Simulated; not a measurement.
**Hf3Al4C6 — Hf-179 nuclear quadrupole resonance**

Cell: a computed structure from the Materials Project (it need not be an observed phase), atoms as given.

Space group R-3m:H (No. 166); a = 3.3287, c = 48.9097 Å, γ = 120.00°.

| site | Wyckoff | site symmetry | x | y | z |
| --- | --- | --- | --- | --- | --- |
| Hf1 | 6c | 3m | 0.0000 | 0.0000 | 0.6124 |
| Hf3 | 3a | -3m | 0.0000 | 0.0000 | 0.0000 |
| Al4 | 6c | 3m | 0.0000 | 0.0000 | 0.2323 |
| Al5 | 6c | 3m | 0.0000 | 0.0000 | 0.8524 |
| C8 | 6c | 3m | 0.0000 | 0.0000 | 0.3059 |
| C9 | 6c | 3m | 0.0000 | 0.0000 | 0.1924 |
| C10 | 6c | 3m | 0.0000 | 0.0000 | 0.0824 |

One atom of each set is listed; the run and its k-mesh use a cell of 13 atoms with edges of 16.42, 16.42, 16.42 Å.

All values are calculated (DFT, r2SCAN, plane waves and PAW, scalar-relativistic, 500 eV cutoff, Γ-centred 11×11×11 k-points, Fermi–Dirac smearing 0.05 eV), not measured.

Hf-179: I = 9/2, Q = 3793 mb (year-2017 value). Static lattice, zero field.

Sites with a gradient: Hf1 (2 atoms; 6 C at 2.33–2.37 Å); Hf3 (1 atom; 6 C at 2.34 Å).

Question: The simulated spectrum has lines at 4.01, 4.91, 8.01, 9.82, 12.0, 14.7, 16.0, 19.6 MHz. Sort them into the sets that belong together, and say which site each set most likely comes from.

Answer: For I = 9/2 and η = 0 the lines are |C_Q|/24 times 1, 2, 3 and 4; η shifts the lowest up most. Hf1: 4.01, 8.01, 12.0, 16.0 MHz (|C_Q| = 96.1 MHz, η = 0.00). Hf3: 4.91, 9.82, 14.7, 19.6 MHz (|C_Q| = 118 MHz, η = 0.00).

The sites follow from the calculation. An axis of threefold or higher order runs through Hf1 and Hf3, so V_zz lies along it and η is zero.

With no gap above 0.1 eV, as in a metal, the gradients converge slowly in k; expect changes of a tenth or more on a denser mesh. Without spin–orbit coupling the gradients at and beside Hf can be off by some per cent, at some sites by more.

The run took 3.2 min of wall time (3.2 min of CPU time) and 1.7 GiB at its peak, on 1 thread of Intel Xeon Platinum 8375C CPU @ 2.90GHz (Ice Lake) (x86_64; 44 cores open to the job, memory cap 2.5 GiB, no GPU), a shared host with a load of 0.5 a core.
